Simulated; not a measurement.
Calculated ¹¹⁹Sn Mössbauer parameters for SnP₂O₇

Cell: a computed structure from the Materials Project (it need not be an observed phase).

Space group Pa-3 (No. 205); a = 8.3503 Å.

| site | Wyckoff | site symmetry | x | y | z |
| --- | --- | --- | --- | --- | --- |
| Sn | 4a | .-3. | 0.0000 | 0.5000 | 0.5000 |
| P | 8c | .3. | 0.3900 | 0.1100 | 0.8900 |
| O13 | 4b | .-3. | 0.5000 | 0.0000 | 0.0000 |
| O17 | 24d | 1 | 0.9481 | 0.2187 | 0.0940 |

One atom of each set is listed.

Level of theory: DFT, r2SCAN, plane waves and PAW, scalar-relativistic, 500 eV cutoff, Γ-centred 3×3×3 k-points, Fermi–Dirac smearing 0.02 eV.

Isomer shifts (against SnO₂) follow from the electron density at the nucleus, δ = α(ρ − ρ₀), with α = 0.093 mm s⁻¹ a₀³ and ρ₀ = 183072.84 a₀⁻³ from a line fitted to 8 measured compounds at this level of theory (rms miss 0.14 mm/s). ΔE_Q = ½eQV_zz(1 + η²/3)^½ with Q = -0.132 b for the 23.9 keV state.

Task: Where do the absorption lines lie?

Result: Sn (4 atoms a cell): δ = -0.56, |ΔE_Q| = 0.12 mm/s, a doublet too narrow to resolve, seen as one line at -0.56 mm/s.

At this cell the principal stresses reach 5 GPa in size with r2SCAN, which can matter for small gradients. Without spin–orbit coupling (the program notes it for Sn) the gradients can shift by some per cent, and by up to a factor of two, as the program warns. With these PAW files V_zz is typically within 2 to 3 % of all-electron values, but misses above 10 % occur on Sn. Shifts outside the range of the fitted compounds (-0.5 to 3.2 mm/s for Sn) are extrapolations.

A run of the calculation behind this (40 atoms in its input) took 1.8 min of wall time on one thread of Arm Neoverse V1. Launch command: `dft run input.yaml --threads 1 --pin off --max-ram 2560MiB --backend cpu --events-out ev --progress --plain --runs-dir out`. The host was shared with other jobs. The program was a development build.
